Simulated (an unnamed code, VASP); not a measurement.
## MgSb in VASP and in the unnamed code

```
Mg Sb
1.0
     3.88119    0.00000    0.00000
    -1.94059    3.36121    0.00000
     0.00000    0.00000    4.12115
Mg Sb
1 1
Direct
  0.00000 0.00000 0.00000
  0.66667 0.33333 0.50000
```

Change from the starting cell: strain +0.050 along x and y, -0.050 along z, atoms carried along.

Alike in both runs: task single point; functional LDA; k mesh 15 × 15 × 12; occupations gaussian, width 0.15 eV; no spin polarisation.

```csv
,VASP,unnamed code
version,VASP 6.6.1,unnamed code
potentials or method,"VASP PAW LDA potentials, release 64 (Mg, Sb)","scalar-relativistic, plane waves, PAW"
plane-wave cutoff (eV),520,420
valence electrons in the cell,7,25
```

|  | VASP | unnamed code | unnamed code less VASP |
| --- | --- | --- | --- |
| gap on the k mesh at the Fermi level (eV) | none | none | - |
| pressure (GPa) | -4.0 | -3.9 | +0.09 |
| largest component of the traceless stress (GPa) | 0.26 | 0.24 | -0.022 |

A gap of «none» marks a metal or a gap that the smearing closes. The two sets of potentials don't hold the same shells in valence.

The runs have no spin-orbit coupling, so splittings on Sb are missing.
